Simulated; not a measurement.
# CsCdCl₃: enthalpy against pressure

CsCdCl₃, Pm-3m, a = 5.257 Å. The structure is a COD entry; whether it is the stable form wasn't checked. The program: r2SCAN, PAW, 500 eV, Γ-centred 6×6×6 mesh on 5 atoms, Gaussian smearing 0.02 eV; no spin polarisation. Cell and atoms are relaxed at each pressure, and no other structure is tried, so the rows at high pressure may lie past a change of phase. y is the enthalpy over the state at zero pressure; there V0 = 29.062 Å³/atom. The pressures are the targets, met within 0.06 GPa.

```
P (GPa) y (eV/atom)
   -2.0      -0.3744
    0.0       0.0000
    2.0       0.3537
    5.0       0.8562
   10.0       1.6401
   20.0            ?
   40.0       5.6253
```

**Question.** Fit y = c1 P + c2 P² + c3 P³ to the other rows, say what c1 and c2 mean, and predict the missing value.

**Answer.** Least squares on the rows shown. y = 0.18125 P − 0.0019780 P² + 2.4064×10⁻⁵ P³. Since dH/dP = V, c1 is V0: 0.18125 eV/GPa × 160.2 = 29.036 Å³ against 29.062; c2 = −V0/(2B0) gives B0 = 46 GPa, where a Birch–Murnaghan fit to the volumes of the same runs (not shown) gives 36 GPa: a cubic over this range folds the higher terms into c2. Above P = −c2/(3 c3) = 27 GPa the cubic's slope, the volume, would rise with pressure, so the form fails there. At P = 20.0 the fit asked for gives 3.0263 eV/atom. The run gave 3.0750 eV/atom, so the fit is 0.0487 eV/atom too low, 0.81 % of the span of the series, against an rms of 0.0025 eV/atom on the fitted rows. With a term in P⁴ added, a fit to the same known rows predicts 3.1220 eV/atom, which misses by about as much or more on the other side: the known rows don't fix the higher terms.

Symmetry holds off the tilts and polar distortions that many cubic perovskites undergo.

Cost: 13 of the runs behind this (inputs of 5 atoms) needed 21 to 52 s of wall time each (median 33 s), on one thread of Arm Neoverse V1. Among them: r2SCAN cell relaxation, 33 s. Launch command: `dft run input.yaml --threads 1 --pin off --max-ram 2560MiB --backend cpu --events-out ev --progress --plain --runs-dir out`. The hosts were shared with other jobs. The program was a development build.
